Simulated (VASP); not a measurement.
Set up this calculation in VASP 6.6.1, as the native input.

```yaml
Task: band structure
Functional: r2SCANh
Potentials_or_basis: VASP PAW PBE potentials, release 64 (Hg, S)
Cutoff: 520 eV
k_mesh: 4 × 4 × 4
Occupations: fermi-dirac, width 0.05 eV
Spin: no spin polarisation
Grid_for_exact_exchange_PRECFOCK: Fast
Exchange_at_q_=_0: truncated
Further_INCAR_settings: ALGO = Normal; EDIFF = 1e-06; NBANDS = 16
```

Crystal: HgS.

```
Hg S
1.0
     0.00000    2.92585    2.92585
     2.92585    0.00000    2.92585
     2.92585    2.92585    0.00000
Hg S
1 1
Direct
  0.00000 0.00000 0.00000
  0.75000 0.75000 0.75000
```

Measurements of this composition are mostly on another form, of space group No. 152.

One way to write it, as run:

POSCAR

```
HgS
1.0
    0.0000000000      2.9258500000      2.9258500000
    2.9258500000      0.0000000000      2.9258500000
    2.9258500000      2.9258500000      0.0000000000
Hg S
1 1
Direct
    0.0000000000      0.0000000000      0.0000000000
    0.7500000000      0.7500000000      0.7500000000
```

INCAR.step1

```
ALGO = Normal
EDIFF = 1E-5
ENCUT = 520
GGA = PE
ISIF = 2
ISMEAR = -1
LASPH = T
LCHARG = F
LREAL = F
LWAVE = T
NBANDS = 16
NELM = 60
PREC = Accurate
SIGMA = 0.05
```

INCAR.step2

```
AEXX = 0.1
ALGO = Normal
EDIFF = 1E-6
ENCUT = 520
HFRCUT = -1
ISIF = 2
ISMEAR = -1
ISTART = 1
LASPH = T
LCHARG = F
LHFCALC = T
LMIXTAU = T
LREAL = F
LWAVE = F
METAGGA = R2SCAN
NBANDS = 16
NELM = 60
PREC = Accurate
PRECFOCK = Fast
SIGMA = 0.05
```

KPOINTS

```
k-points
0
Gamma
  4 4 4
```

KPOINTS_OPT

```
path GXWKGLUWLK,UX
12
line-mode
reciprocal
 0.0000000000  0.0000000000  0.0000000000  G
 0.5000000000  0.0000000000  0.5000000000  X

 0.5000000000  0.0000000000  0.5000000000  X
 0.5000000000  0.2500000000  0.7500000000  W

 0.5000000000  0.2500000000  0.7500000000  W
 0.3750000000  0.3750000000  0.7500000000  K

 0.3750000000  0.3750000000  0.7500000000  K
 0.0000000000  0.0000000000  0.0000000000  G

 0.0000000000  0.0000000000  0.0000000000  G
 0.5000000000  0.5000000000  0.5000000000  L

 0.5000000000  0.5000000000  0.5000000000  L
 0.6250000000  0.2500000000  0.6250000000  U

 0.6250000000  0.2500000000  0.6250000000  U
 0.5000000000  0.2500000000  0.7500000000  W

 0.5000000000  0.2500000000  0.7500000000  W
 0.5000000000  0.5000000000  0.5000000000  L

 0.5000000000  0.5000000000  0.5000000000  L
 0.3750000000  0.3750000000  0.7500000000  K

 0.6250000000  0.2500000000  0.6250000000  U
 0.5000000000  0.0000000000  0.5000000000  X
```

Potentials or basis: VASP PAW PBE potentials, release 64 (Hg, S).

Launch:

```bash
$ cat potpaw_PBE.64/Hg/POTCAR potpaw_PBE.64/S/POTCAR > POTCAR
$ cp INCAR.step1 INCAR
$ mpirun -np 1 vasp_std > vasp.out
$ cp INCAR.step2 INCAR
$ mpirun -np 1 vasp_std > vasp.out
```

Results of the run:

The pressure is 2.4 GPa and the band gap on the k mesh is 0.38 eV, direct. The band gap along the path is 0.38 eV, direct.

Caveat: the k mesh is coarse (spacing up to 0.46 Å⁻¹), so the values aren't converged, least of all with exact exchange; the PAW data sets were made with another functional, which shifts forces and pressure a little; spin-orbit coupling is left out, which moves the levels of the heavy elements.

Run time: 54 min on 1 thread of Intel(R) Xeon(R) Platinum 8375C CPU @ 2.90GHz (Ice Lake), with other jobs on the host, peak memory 0.25 GiB.
